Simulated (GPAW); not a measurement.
# GaP (P6_3mc) in GPAW: notebook, part 2 of 2

GPAW 26.7.0.

### Step 5. Relaxation of cell and atoms, M06-L, target pressure 2 GPa, at which the enthalpy is minimised

run.py reads:

```python
from ase.filters import FrechetCellFilter
from ase.io import read, write
from ase.optimize import BFGS
from ase.units import GPa
from gpaw import GPAW, PW

atoms = read('GaP.cif')

calc = GPAW(mode=PW(600),
            xc='M06-L',
            kpts={'size': (6, 6, 3), 'gamma': True},
            occupations={'name': 'fermi-dirac', 'width': 0.05},
            nbands=18,
            convergence={'density': 1e-06, 'energy': 1e-06, 'eigenstates': 1e-10},
            maxiter=150,
            txt='gpaw.txt')
atoms.calc = calc
opt = BFGS(FrechetCellFilter(atoms, scalar_pressure=2 * GPa), trajectory='relax.traj', logfile='-')
done = opt.run(fmax=0.05, steps=100)
calc.write('gs.gpw')
write('result.traj', atoms)
print('Converged:', done)
print('Cell:', atoms.cell.cellpar().round(4))
print('Volume:', round(atoms.get_volume(), 4))
print(atoms.get_scaled_positions().round(5))
```

GaP.cif reads:

```cif
data_GaP
_cell_length_a 3.84171888
_cell_length_b 3.84171888
_cell_length_c 6.33293273
_cell_angle_alpha 90.00000000
_cell_angle_beta 90.00000000
_cell_angle_gamma 120.00000000
_space_group_name_H-M_alt 'P1'
_space_group_name_Hall 'P 1'
_space_group_IT_number 1
loop_
_space_group_symop_operation_xyz
'x,y,z'
loop_
_atom_site_label
_atom_site_type_symbol
_atom_site_symmetry_multiplicity
_atom_site_Wyckoff_symbol
_atom_site_fract_x
_atom_site_fract_y
_atom_site_fract_z
_atom_site_occupancy
Ga1 Ga 1 a 0.3333333333 0.6666666667 0.0000544900 1
Ga2 Ga 1 a 0.6666666667 0.3333333333 0.5000544900 1
P1 P 1 a 0.3333333333 0.6666666667 0.3739455100 1
P2 P 1 a 0.6666666667 0.3333333333 0.8739455100 1
```

Potentials or basis: GPAW PAW data sets (gpaw-data 1.2.1), pw.

On the command line:

```bash
$ OMP_NUM_THREADS=1 python run.py
```

gpaw.txt:

```text
__  _  _
 | _ |_)|_||  |
 |__||  | ||/\| - 26.7.0

Input parameters:
  mode=PW(ecut=600.0),
  convergence={'density': 1e-06, 'energy': 1e-06, 'eigenstates': 1e-10},
  kpts=MonkhorstPack(size=(6, 6, 3), gamma=True),
  maxiter=150,
  nbands=18,
  occupations=Occupations(name='fermi-dirac', width=0.05),
  xc=XC(name='M06-L')

Diagonalizing LCAO Hamiltonian
Converting LCAO to pw mode

            P

            Ga
        P

        Ga

Atoms  # Å, Bohr magnetons
|   | symbol |         x |        y |        z |    initial magnetic moments |
|---|--------|-----------|----------|----------|-----------------------------|
| 0 |     Ga | -0.000000 | 2.218017 | 0.000345 | ( 0.0000,  0.0000,  0.0000) |
| 1 |     Ga |  1.920859 | 1.109009 | 3.166811 | ( 0.0000,  0.0000,  0.0000) |
| 2 |      P | -0.000000 | 2.218017 | 2.368172 | ( 0.0000,  0.0000,  0.0000) |
| 3 |      P |  1.920859 | 1.109009 | 5.534638 | ( 0.0000,  0.0000,  0.0000) |

Unit cell  # Å
| periodic |         x |        y |        z |  lengths |     angles |
|----------|-----------|----------|----------|----------|------------|
|      yes |  3.841719 | 0.000000 | 0.000000 | 3.841719 |  90.000000 |
|      yes | -1.920859 | 3.327026 | 0.000000 | 3.841719 |  90.000000 |
|      yes |  0.000000 | 0.000000 | 6.332933 | 6.332933 | 120.000000 |

Number of symmetries: 6
Symmetry operations  # r_c * U_cc + t_c -> r_c
|   | kind |            matrix            |
|---|------|------------------------------|
| 0 |  σ   |  1, 1, 0,  0,-1, 0,  0, 0, 1 |
| 1 |  E   |  1, 0, 0,  0, 1, 0,  0, 0, 1 |
| 2 |  C3  |  0, 1, 0, -1,-1, 0,  0, 0, 1 |
| 3 |  σ   |  0,-1, 0, -1, 0, 0,  0, 0, 1 |
| 4 |  σ   | -1, 0, 0,  1, 1, 0,  0, 0, 1 |
| 5 |  C3  | -1,-1, 0,  1, 0, 0,  0, 0, 1 |
[... 131 lines left out ...]
SCF iterations
|iter     | |      energy | eigst |  dens |
|---------|-|-------------|-------|-------|
|iter:   1| |  -49.979126 | +1.71 |       |
|iter:   2| |  -39.632731 | +0.60 | -0.54 |
|iter:   3| |  -36.888391 | -0.59 | -0.77 |
|iter:   4| |  -36.769210 | -1.81 | -0.79 |
|iter:   5| |  -36.776006 | -1.64 | -0.91 |
|iter:   6| |  -36.853527 | -1.67 | -1.13 |
|iter:   7| |  -36.925733 | -2.18 | -1.50 |
|iter:   8| |  -36.950610 | -2.63 | -1.86 |
[... 249 lines left out ...]
|iter:   3| |  -37.043592 | -0.49 | -1.35 |
|iter:   4| |  -37.037349 | -2.45 | -1.36 |
|iter:   5| |  -36.996260 | -3.26 | -1.38 |
|iter:   6| |  -36.958730 | -3.00 | -1.49 |
|iter:   7| |  -36.950712 | -3.79 | -1.69 |
|iter:   8| |  -36.947818 | -4.32 | -1.79 |
|iter:   9| |  -36.945731 | -4.78 | -1.86 |
|iter:  10| |  -36.944296 | -4.97 | -1.92 |
|iter:  11| |  -36.943525 | -5.24 | -1.96 |
|iter:  12| |  -36.939109 | -3.58 | -1.99 |
|iter:  13| |  -36.939724 | -3.93 | -2.54 |
|iter:  14| |  -36.940114 | -4.47 | -3.17 |
|iter:  15| |  -36.940397 | -4.24 | -3.53 |
|iter:  16| |  -36.939839 | -5.04 | -3.63 |
|iter:  17| |  -36.939836 | -5.94 | -4.01 |
|iter:  18| |  -36.939841c| -5.67 | -4.16 |
[... 60 lines left out ...]
Forces  # eV/Ang
|        x |        y |        z |
|----------|----------|----------|
| -0.00000 |  0.00000 |  0.02675 |  # Ga   0
|  0.00000 | -0.00000 |  0.02675 |  # Ga   1
| -0.00000 |  0.00000 | -0.02730 |  # P    2
|  0.00000 | -0.00000 | -0.02730 |  # P    3

Interpolating wave functions to new cell

            P

            Ga
        P

        Ga

Atoms  # Å, Bohr magnetons
|   | symbol |         x |        y |        z |    initial magnetic moments |
|---|--------|-----------|----------|----------|-----------------------------|
| 0 |     Ga | -0.000000 | 2.225264 | 0.003372 | ( 0.0000,  0.0000,  0.0000) |
| 1 |     Ga |  1.927135 | 1.112632 | 3.180534 | ( 0.0000,  0.0000,  0.0000) |
| 2 |      P | -0.000000 | 2.225264 | 2.373087 | ( 0.0000,  0.0000,  0.0000) |
| 3 |      P |  1.927135 | 1.112632 | 5.550250 | ( 0.0000,  0.0000,  0.0000) |

Unit cell  # Å
| periodic |         x |         y |         z |  lengths |     angles |
|----------|-----------|-----------|-----------|----------|------------|
|      yes |  3.854270 |  0.000000 | -0.000000 | 3.854270 |  90.000000 |
|      yes | -1.927135 |  3.337896 | -0.000000 | 3.854270 |  90.000000 |
|      yes |  0.000000 | -0.000000 |  6.354324 | 6.354324 | 120.000000 |

Number of symmetries: 6
Symmetry operations  # r_c * U_cc + t_c -> r_c
|   | kind |            matrix            |
|---|------|------------------------------|
| 0 |  σ   |  1, 1, 0,  0,-1, 0,  0, 0, 1 |
| 1 |  E   |  1, 0, 0,  0, 1, 0,  0, 0, 1 |
| 2 |  C3  |  0, 1, 0, -1,-1, 0,  0, 0, 1 |
| 3 |  σ   |  0,-1, 0, -1, 0, 0,  0, 0, 1 |
| 4 |  σ   | -1, 0, 0,  1, 1, 0,  0, 0, 1 |
| 5 |  C3  | -1,-1, 0,  1, 0, 0,  0, 0, 1 |
[... 131 lines left out ...]
SCF iterations
|iter     | |      energy | eigst |  dens |
|---------|-|-------------|-------|-------|
|iter:   1| | 2501.435602 | +5.30 |       |
|iter:   2| |-2470.844057 | +4.73 | -0.27 |
|iter:   3| |   76.838512 | +1.25 | -0.34 |
|iter:   4| |  -37.095051 | +0.10 | -0.87 |
|iter:   5| |  -36.906514 | -1.82 | -1.08 |
|iter:   6| |  -36.856940 | -2.92 | -1.15 |
|iter:   7| |  -36.855549 | -2.79 | -1.22 |
|iter:   8| |  -36.876951 | -2.49 | -1.36 |
|iter:   9| |  -36.894977 | -3.46 | -1.58 |
|iter:  10| |  -36.951451 | -3.16 | -1.66 |
|iter:  11| |  -36.955624 | -3.14 | -1.83 |
|iter:  12| |  -36.939379 | -2.64 | -1.92 |
|iter:  13| |  -36.954152 | -2.97 | -2.21 |
|iter:  14| |  -36.951677 | -2.84 | -2.60 |
|iter:  15| |  -36.951533 | -3.50 | -2.85 |
|iter:  16| |  -36.951086 | -4.01 | -2.97 |
|iter:  17| |  -36.950957 | -4.29 | -3.32 |
|iter:  18| |  -36.950828 | -5.23 | -3.62 |
|iter:  19| |  -36.950851 | -5.58 | -3.89 |
[... 63 lines left out ...]
Forces  # eV/Ang
|        x |        y |        z |
|----------|----------|----------|
| -0.00000 | -0.00000 | -0.02929 |  # Ga   0
|  0.00000 |  0.00000 | -0.02928 |  # Ga   1
| -0.00000 | -0.00000 |  0.02880 |  # P    2
|  0.00000 |  0.00000 |  0.02880 |  # P    3

# Writing to gs.gpw (mode='')
```

stdout:

```text
Step          Energy          fmax
BFGS:    0      -35.926902        0.145234
BFGS:    1      -35.927851        0.127077
BFGS:    2      -35.930368        0.039425
Converged: True
Cell: [  3.8543   3.8543   6.3543  90.      90.     120.    ]
Volume: 81.7493
[[3.3333e-01 6.6667e-01 5.3000e-04]
 [6.6667e-01 3.3333e-01 5.0053e-01]
 [3.3333e-01 6.6667e-01 3.7346e-01]
 [6.6667e-01 3.3333e-01 8.7346e-01]]
```

Results:

| Property | Result |
| --- | --- |
| Free energy | -36.9508 eV |
| Relaxed volume | 20.44 Å³/atom |
| Relaxed cell | a = 3.854 Å, b = 3.854 Å, c = 6.354 Å, α = 90.00°, β = 90.00°, γ = 120.00° |
| Space group after relaxing (to 0.05 Å) | P6_3mc (No. 186) |
| Energy change on relaxing (the enthalpy is what falls) | -3.4 meV/atom |
| Ionic steps | 3 |
| Pressure after relaxing | 2.1 GPa |
| Largest force after relaxing | 0.029 eV/Å |
| Band gap on the k mesh | 1.79 eV, indirect (least direct gap 1.81 eV) |

Forces in eV/Å, atoms in the order of the input:
```
Ga   0.000  0.000 -0.029
Ga   0.000  0.000 -0.029
P    0.000  0.000  0.029
P    0.000  0.000  0.029
```

Step by step:
```
step  energy change (eV)  largest force (eV/Å)  pressure (GPa)  volume (Å³)
   1              0.0000                0.0410            3.14        80.94
   2             -0.0025                0.0273            2.97        81.07
   3             -0.0135                0.0293            2.10        81.75
```

Final structure:
```
CELL_PARAMETERS angstrom
3.85427 0.00000 0.00000
-1.92713 3.33790 0.00000
0.00000 0.00000 6.35432
ATOMIC_POSITIONS crystal
Ga 0.33333 0.66667 0.00053
Ga 0.66667 0.33333 0.50053
P 0.33333 0.66667 0.37346
P 0.66667 0.33333 0.87346
```

Levels at points of the mesh, in eV from the valence-band top:
| k point | band 6 | band 7 | band 8 | band 9 | band 10 | band 11 |
| --- | --- | --- | --- | --- | --- | --- |
| (0.00, 0.00, 0.00) | -0.21 | 0.00 | 0.00 | 1.81 | 2.35 | 4.17 |
| (0.50, 0.50, 0.00) | -2.69 | -2.44 | -1.16 | 1.79 | 3.32 | 3.88 |

Caveat: the data sets keep Ga 3d, Li 1s and Be 1s frozen, and some such compounds lay over 1.5 % in volume off other programs; the real-space grid changes only in steps as the cell moves; the PAW data sets were made with another functional, which shifts forces and pressure a little; an odd mesh through Γ misses points on the zone boundary, where band edges often lie.

### Step 6. Overview

```csv
task,level,potentials or basis,cell,cutoff (eV),maxiter,optimizer,fmax,max steps,target pressure,other keys,gap on the mesh (eV),pressure (GPa),relaxed volume (Å³/atom),largest force (eV/Å)
single point,PBE,"GPAW PAW data sets (gpaw-data 1.2.1), pw",as given,500,100,-,-,-,-,"several, not listed",1.41,4.6,-,0.01
relaxation of cell and atoms,RPBE,"the program's PAW data sets (release 1.2.1) made for this functional, pw",relaxed,600,150,BFGS,0.01 eV/Å,100,-,-,1.29,0.0,21.85,-
relaxation of cell and atoms,PBE,"GPAW PAW data sets (gpaw-data 1.2.1), pw",relaxed,600,150,FIRE,0.02 eV/Å,40,-,-,1.27,-0.1,21.33,0.01
relaxation of cell and atoms,M06-L,"GPAW PAW data sets (gpaw-data 1.2.1), pw",relaxed to 2 GPa,600,150,BFGS,0.05 eV/Å,100,2 GPa,-,1.79,2.1,-,0.03
```

Alike in all rows: no spin polarisation; k mesh 6 × 6 × 3; smearing fermi-dirac 0.05 eV.

Caveats: the data sets keep Ga 3d, Li 1s and Be 1s frozen, and some such compounds lay over 1.5 % in volume off other programs; an odd mesh through Γ misses points on the zone boundary, where band edges often lie; the real-space grid changes only in steps as the cell moves (some runs); the cutoff is short for stress and forces, so pressures can be off by a GPa or more (some runs); the PAW data sets were made with another functional, which shifts forces and pressure a little (some runs).

Absolute energies hang on the potentials; compare differences alone.
